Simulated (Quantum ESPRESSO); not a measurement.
The system is ScF3.

```
Sc F
1.0
     4.01245    0.00000    0.00000
     0.00000    4.01245    0.00000
     0.00000    0.00000    4.01245
Sc F
1 3
Direct
  0.00000 0.00000 0.00000
  0.00000 0.00000 0.50000
  0.00000 0.50000 0.00000
  0.50000 0.00000 0.00000
```

Base run:

* Program: Quantum ESPRESSO 7.5
* Functional: PBE
* Potentials or basis: SSSP 1.3 efficiency PBE
* Cutoff: 816 eV
* Density cutoff: 5987 eV
* k mesh: 7 × 7 × 7
* Occupations: fermi-dirac, width 0.05 eV
* Spin: no spin polarisation

Its results: band gap on the k mesh 6.40 eV, indirect (least direct gap 6.89 eV); pressure 4.2 GPa.

The run is repeated on the same cell with these changes: functional from PBE to LDA; potentials or basis from SSSP 1.3 efficiency PBE to PseudoDojo 0.4.1 SR LDA standard; cutoff from 816 eV to 1143 eV; density cutoff from 5987 eV to 4572 eV. What comes out?

Band gap on the k mesh 6.27 eV, indirect (least direct gap 6.79 eV); pressure -3.2 GPa.

Caveats: an odd mesh through Γ misses points on the zone boundary, where band edges often lie (some runs).

Wall time of the runs with 4 atoms in the input: PBE single point, 29 s; LDA band structure, 1.9 min. They ran on one thread of Intel Xeon at 2.7 GHz. The times give a sense of scale, and aren't a controlled comparison. The hosts were shared with other jobs, which can slow a run.
